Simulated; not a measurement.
The system is AsRu.

```
Ru As
1.0
     5.73150    0.00000    0.00000
     0.00000    3.34278    0.00000
     0.00000    0.00000    6.36869
Ru As
4 4
Direct
  0.00543 0.75000 0.20446
  0.99457 0.25000 0.79554
  0.50543 0.75000 0.29554
  0.49457 0.25000 0.70446
  0.80378 0.75000 0.56990
  0.19622 0.25000 0.43010
  0.30378 0.75000 0.93010
  0.69622 0.25000 0.06990
```

The cell is a database's computed one.

* Program: an electronic-structure code
* Task: single point
* Functional: PBEsol
* Potentials or basis: built-in PAW
* Cutoff: 420 eV (not typed: the program's choice for these potentials)
* k mesh: 5 × 8 × 4
* Occupations: fermi-dirac, width 0.05 eV
* Spin: no spin polarisation

On this cell: pressure -4.1 GPa; largest force 0.145 eV/Å; band gap on the k mesh none (metal or under the smearing width).

The same run follows on a disturbed copy (atoms moved at random, drawn with an rms of 0.05 Å):

```
CELL_PARAMETERS angstrom
5.73150 0.00000 0.00000
0.00000 3.34278 0.00000
0.00000 0.00000 6.36869
ATOMIC_POSITIONS crystal
Ru 0.00460 0.75250 0.20949
Ru 0.99430 0.26375 0.79955
Ru 0.50825 0.73969 0.29705
Ru 0.49796 0.25331 0.70422
As 0.80028 0.75546 0.56509
As 0.18851 0.25664 0.42780
As 0.30081 0.74201 0.92606
As 0.70347 0.24321 0.06651
```

Problem. What does the disturbed cell give?

Solution. The energy (extrapolated to zero smearing) moves by +11.9 meV/atom; pressure -3.6 GPa; largest force 0.884 eV/Å; band gap on the k mesh none (metal or under the smearing width).

Forces on the atoms (eV/Å):
```
Ru   0.104  0.051 -0.621
Ru   0.388 -0.271 -0.397
Ru  -0.537  0.137 -0.394
Ru  -0.311 -0.219 -0.344
As   0.243  0.014  0.546
As   0.744 -0.201  0.433
As   0.095  0.392  0.355
As  -0.726  0.097  0.423
```

Stress tensor (GPa, compression positive):
```
-4.13 -0.27 -0.24
-0.27 -3.80  0.09
-0.24  0.09 -2.78
```

Caveats: the PAW data sets come from PBE, with cores solved anew for the run's functional, which leaves a small shift of forces and pressure.

Run times: of two timed runs behind this (PBEsol single point; inputs of 8 atoms), the shorter needed 5.8 s of wall time and the longer 27 s, on 4 threads of Arm Neoverse V2. Launch command: `dft run input.yaml --threads 4 --pin off --max-ram 11264MiB --backend cpu --events-out ev --progress --plain --runs-dir out`. The hosts were shared, so the times are rough. The program was a development build.
